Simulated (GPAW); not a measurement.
Runs of GPAW 26.7.0 on NbC (Niobocarbide). The structure is cubic, space group Fm-3m (No. 225). The conventional cell has a = 4.469 Å, b = 4.469 Å, c = 4.469 Å, α = 90.00°, β = 90.00°, γ = 90.00°. Nb (site symmetry m-3m) is surrounded by 6 C at 2.23 Å. Around C (site symmetry m-3m) lie 6 Nb at 2.23 Å. 

```csv
task,level,potentials or basis,spin,k mesh,cutoff (eV),ranks,maxiter,band path,band points,spin axis theta (degrees),mesh quality,gap on the mesh (eV),V0 of scaled cells (Å³/atom),B0 (GPa)
single point,PBE0,"GPAW PAW data sets (gpaw-data 1.2.1), pw",off,4 × 4 × 4,600,4,60,-,-,-,coarse,none,-,-
equation of state,RPBE+D3,"the program's PAW data sets (release 1.2.1) made for this functional, pw",off,8 × 8 × 8,800,-,150,-,-,-,not flagged,-,(a),301
equation of state,PBEsol+D4,"PAW data sets generated in the run's folder for this functional, pw",off,8 × 8 × 8,800,-,150,-,-,-,not flagged,-,10.86,327
single point,HSE06,"GPAW PAW data sets (gpaw-data 1.2.1), pw",off,4 × 4 × 4,600,4,60,-,-,-,coarse,none,-,-
equation of state,LDA,"the program's PAW data sets (release 1.2.1) made for this functional, other valence, pw",off,8 × 8 × 8,800,-,150,-,-,-,not flagged,-,(b),346
```

Alike in all rows: cell as given; smearing fermi-dirac 0.05 eV.

Fill in the values left out.

(a) 11.11; (b) 11.09.

Caveats: some runs use coarse meshes; exact exchange converges slowly with the k mesh, and this mesh is small (some runs); the PAW data sets were made with another functional, which shifts forces and pressure a little (some runs).

A k mesh can miss the band edges, and the runs leave out spin-orbit coupling on Nb.

A gap of «none» marks a metal or a gap under the smearing width.

Runs at the PBE level aren't shown here.

Wall times with 2 atoms in the input: LDA equation of state, 96 s on one thread; RPBE+D3 equation of state, 1.9 min on one thread; PBEsol+D4 equation of state, 2.2 min on one thread; PBE0 single point, 8 min on 4 MPI ranks; HSE06 single point, 8.6 min on 4 MPI ranks. They ran on Arm Neoverse V1 or Arm Neoverse V2. Each time covers all that its run computed. The hosts were shared, so the times are rough.
